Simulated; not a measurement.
The cell is the one relaxed in the Materials Project (mp-1281), not relaxed further here; entries there can be hypothetical.

An input for VIr: DFT, r2SCAN, all-electron LAPW, scalar-relativistic.

Command: `dft run input.yaml --threads 1 --pin off --max-ram 2048MiB --backend cpu --events-out ev --progress --plain --runs-dir out` The run took 87 s on 1 thread of Arm Neoverse V1, on a shared host.

```yaml
crystal:
  lattice:
    - [2.7470026334, 0.0, 0.0]
    - [0.0, 2.7470026334, 0.0]
    - [0.0, 0.0, 3.63272957]
  atoms:
    - { symbol: V, position: [0.5, 0.5, 0.5] }
    - { symbol: Ir, position: [0.0, 0.0, 0.0] }
kpoints:
  mp_grid: { grid: [13, 13, 10] }
  band_path:
    path:
      - [0.0, 0.0, 0.0]
      - [0.0, 0.5, 0.0]
      - [0.5, 0.5, 0.0]
      - [0.0, 0.0, 0.0]
      - [0.0, 0.0, 0.5]
      - [0.0, 0.5, 0.5]
      - [0.5, 0.5, 0.5]
      - [0.0, 0.0, 0.5]
      - [0.0, 0.5, 0.0]
    npoints: 14
scf:
  occupations: { method: fermi_dirac, width: 0.05 }
hamiltonian:
  xc: r2scan
  pseudopotentials: { kind: all_electron, lapw: { basis_error: 0.0005 } }
output:
  forces: true
  stress: true
  eigenvalues: true
  populations: true
  dos: { projected: true, de: 0.2, e_range: [-14, 8] }
```

Set-up and iterations as logged by the program (the results part is left out, to be predicted):

```
V: projections on atomic orbitals take those of the free atom 1s2 2s2 2p6 3s2 3p6 3d3 4s2, of charge +0.00 (hamiltonian.pseudopotentials.projection_atoms)
Ir: projections on atomic orbitals take those of the free atom 1s2 2s2 2p6 3s2 3p6 3d10 4s2 4p6 4d10 4f14 5s2 5p6 5d7 6s2, of charge +0.00 (hamiltonian.pseudopotentials.projection_atoms)
LAPW: plane waves up to 8.812 Å⁻¹, error target 5.0e-4 eV per atom; small_component_spin mean_spin; V in spheres of 1.286 Å, 13 of its electrons in bands, Dirac shells []; Ir in spheres of 1.374 Å, 41 of its electrons in bands, Dirac shells []
Engine: dft
Pseudopotentials: kind: all_electron
Pseudopotential: V, LAPW, valence charge 13, Koelling and Harmon's equation, gaussian nucleus
Pseudopotential: Ir, LAPW, valence charge 41, Koelling and Harmon's equation, gaussian nucleus
Functional definition: r2SCAN
  parameter k0 = 0.174
  parameter k1 = 0.065
  parameter a1 = 4.9479
  exchange = r2scan_x(k0 = k0, k1 = k1, a1 = a1)
  correlation = r2scan_c
Crystal: 2 atoms, lattice volume = 27.413 Å³
Basis set: ecut = 295.8819371931995 eV, 311 PW (Γ), exchange–correlation at level 3
Bands: 33, of which v1, the nominal top of the filled ones, is band 27 counted from 1 (26 counted from 0)
Symmetry: 16 space group operations
Space group: P4/mmm (ITA 123), of the structure as read, at distance tolerance 3.0e-5 Å
k-points: 168 of 1690
Non-local potential: V, projectors of the file, none
Non-local potential: Ir, projectors of the file, none
Initial density: superposition of atomic densities (chi_scale 0.1, normalization cell, long waves kept (reshape's long-wave potential 0.00 eV rms))
Initial wavefunctions: plane waves of lowest kinetic energy (no species holds an atomic orbital)
Functional: x = r2scan, c = r2scan; τ floored in thin density (d = 2e-4 eV/Å³)
iter 1 solved again at ethr=1.19e-3 eV; its pass at ethr=1.00e-1 eV (dr2=6.40e-1 eV) is discarded
SCF iter   1: F=—  HF=-510920.339245 eV  |F-HF|=—  |Δ(HF+E_count)|=         —  Δρ=4.33e-2  dr2=6.41e-1  dr2_τ=9.81e-1  ethr=1.19e-3  ⟨swp⟩=2.1  Hψ=35897  notcnv=0
SCF iter   2: F=—  HF=-510920.762329 eV  |F-HF|=—  |Δ(HF+E_count)|=   4.23e-1  Δρ=8.79e-2  dr2=4.44e0  dr2_τ=8.64e0  ethr=1.19e-3  ⟨swp⟩=2.9  Hψ=17837  notcnv=0  recentre
SCF iter   3: F=—  HF=-510919.992872 eV  |F-HF|=—  |Δ(HF+E_count)|=   7.69e-1  Δρ=2.98e-2  dr2=3.27e-1  dr2_τ=1.57e-1  ethr=1.19e-3  ⟨swp⟩=2.4  Hψ=16581  notcnv=0
iter 4 solved again at ethr=4.27e-5 eV; its pass at ethr=6.06e-4 eV (dr2=2.30e-2 eV) is discarded
SCF iter   4: F=—  HF=-510919.887504 eV  |F-HF|=—  |Δ(HF+E_count)|=   1.05e-1  Δρ=9.43e-3  dr2=2.30e-2  dr2_τ=1.84e-2  ethr=4.27e-5  ⟨swp⟩=2.0  Hψ=27785  notcnv=0
SCF iter   5: F=—  HF=-510919.904083 eV  |F-HF|=—  |Δ(HF+E_count)|=         —  Δρ=3.40e-3  dr2=3.79e-3  dr2_τ=6.91e-3  ethr=4.27e-5  ⟨swp⟩=2.0  Hψ=16395  notcnv=0
the basis was enlarged: its passes take 8.8 MiB over the memory plan, 1 of 1 planned eigensolver slots
SCF iter   6: F=—  HF=-510919.904779 eV  |F-HF|=—  |Δ(HF+E_count)|=   6.96e-4  Δρ=1.53e-3  dr2=8.91e-4  dr2_τ=1.57e-3  ethr=7.03e-6  ⟨swp⟩=2.0  Hψ=16367  notcnv=0
SCF iter   7: F=—  HF=-510919.905004 eV  |F-HF|=—  |Δ(HF+E_count)|=   2.25e-4  Δρ=7.58e-4  dr2=2.89e-4  dr2_τ=2.06e-3  ethr=1.65e-6  ⟨swp⟩=2.5  Hψ=16467  notcnv=0
SCF iter   8: F=—  HF=-510919.904976 eV  |F-HF|=—  |Δ(HF+E_count)|=   2.79e-5  Δρ=4.71e-4  dr2=1.17e-4  dr2_τ=1.70e-4  ethr=5.36e-7  ⟨swp⟩=2.0  Hψ=16364  notcnv=0
SCF iter   9: F=—  HF=-510919.904956 eV  |F-HF|=—  |Δ(HF+E_count)|=   1.99e-5  Δρ=1.41e-4  dr2=1.08e-5  dr2_τ=7.34e-6  ethr=2.16e-7  ⟨swp⟩=2.0  Hψ=16364  notcnv=0
SCF iter  10: F=—  HF=-510919.904955 eV  |F-HF|=—  |Δ(HF+E_count)|=   1.25e-6  Δρ=2.48e-5  dr2=3.09e-7  dr2_τ=1.36e-7  ethr=2.00e-8  ⟨swp⟩=2.0  Hψ=16364  notcnv=0
SCF iter  11: F=-510919.904955 eV  HF=-510919.904955 eV  |F-HF|=2.96e-8  |Δ(HF+E_count)|=   9.90e-9  Δρ=7.26e-6  dr2=3.35e-8  dr2_τ=1.41e-8  ethr=5.72e-10  ⟨swp⟩=2.0  Hψ=16370  notcnv=0
```

Question: What pressure will this run report?

Answer: -1.16 GPa (positive in compression).

Question: Is there a band gap?

Answer: none: bands cross the Fermi level, a metal.
